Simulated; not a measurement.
**Relaxation of LaIrSi3, step by step**

The computed numbers are results of r²SCAN, scalar-relativistic (no spin polarisation) in a plane-wave PAW code at 500 eV, 10×10×10 k-mesh, Gaussian smearing of 0.05 eV; PAW files: the program's generated set soft_2.

The chain of runs began from a cell as deposited in COD, expanded in volume.

```yaml
crystal:
  lattice:
    - [-2.1294992558, 2.1294992558, 4.900301623]
    - [2.1294992558, -2.1294992558, 4.900301623]
    - [2.1294992558, 2.1294992558, -4.900301623]
  atoms:
    - { symbol: La, position: [-0.0014184678, -0.0014184678, 0.0] }
    - { symbol: Si, position: [0.7619431276, 0.2619431276, 0.5] }
    - { symbol: Si, position: [0.2619431276, 0.7619431276, 0.5] }
    - { symbol: Si, position: [0.4125922922, 0.4125922922, 0.0] }
    - { symbol: Ir, position: [0.6544399205, 0.6544399205, 0.0] }
basis:
  ecutwfc: 500
  ecutrho_ratio: 4
kpoints:
  mp_grid: { grid: [10, 10, 10] }
hamiltonian:
  xc: r2scan
scf:
  occupations: { method: gaussian, width: 0.05 }
output:
  forces: true
  stress: true
  eigenvalues: true
relax:
  f_tol: 0.01
  max_steps: 40
  cell: { stress_tol: 0.1, fix: [volume] }
```

Launched as:
```sh
dft run input.yaml --threads 4 --pin off --max-ram 8192MiB --backend cpu --events-out ev --progress --plain --runs-dir out
```

Positions (Å) and forces (eV/Å) at the first step:

```xyz
5
Lattice="-2.129 2.129 4.900 2.129 -2.129 4.900 2.129 2.129 -4.900" Properties=species:S:1:pos:R:3:forces:R:3 pbc="T T T"
La    0.000    0.000   -0.014    0.000    0.000    0.031
Si    0.000    2.129    2.567    0.000    0.000    0.092
Si    2.129    0.000    2.567    0.000    0.000    0.092
Si    0.000    0.000    4.044    0.000    0.000   -0.103
Ir    0.000    0.000    6.414    0.000    0.000   -0.111
```

Where does the relaxation end?

After 4 further evaluations the energy is 0.3 meV/atom lower and the largest force component 0.002 eV/Å; space group I4mm. The volume was held, and the pressure there is 2.7 GPa, so this isn't the equilibrium cell, whose volume is 18.1 against 17.8 Å³/atom here.
```xyz
5
Lattice="-2.129 2.129 4.905 2.129 -2.129 4.905 2.129 2.129 -4.905" Properties=species:S:1:pos:R:3 pbc="T T T"
La    0.000    0.000   -0.007
Si    0.000    2.129    2.575
Si    2.129    0.000    2.575
Si    0.000    0.000    4.037
Ir    0.000    0.000    6.412
```

The course:

| step | E − E(end) (meV/atom) | largest force component (eV/Å) | P (GPa) | a (Å) | b (Å) | c (Å) | accepted |
| --- | --- | --- | --- | --- | --- | --- | --- |
| 1 | 0.33 | 0.111 | 2.98 | 5.752 | 5.752 | 5.752 | yes |
| 2 | 0.04 | 0.036 | 2.72 | 5.758 | 5.758 | 5.758 | yes |
| 3 | 0.01 | 0.029 | 2.69 | 5.754 | 5.754 | 5.754 | yes |
| 4 | 0.00 | 0.002 | 2.71 | 5.755 | 5.755 | 5.755 | yes |
| 5 | 0.00 | 0.002 | 2.71 | 5.755 | 5.755 | 5.755 | yes |

Late in the path the plane-wave basis is renewed for the changed cell, which shifts energy and pressure at the same geometry (Pulay error), so rows before the renewal hold an offset.

Step 3 in full:

```xyz
5
Lattice="-2.129 2.129 4.903 2.129 -2.129 4.903 2.129 2.129 -4.903" Properties=species:S:1:pos:R:3:forces:R:3 pbc="T T T"
La    0.000    0.000   -0.009    0.000    0.000    0.029
Si    0.000    2.129    2.575    0.000    0.000   -0.025
Si    2.129    0.000    2.575    0.000    0.000   -0.025
Si    0.000    0.000    4.035    0.000    0.000    0.015
Ir    0.000    0.000    6.410    0.000    0.000    0.007
```

Cost: 75 s on 4 threads of Arm Neoverse V1 (shared host), peak memory 0.89 GiB.

No spin–orbit coupling, a notable omission for heavy elements.
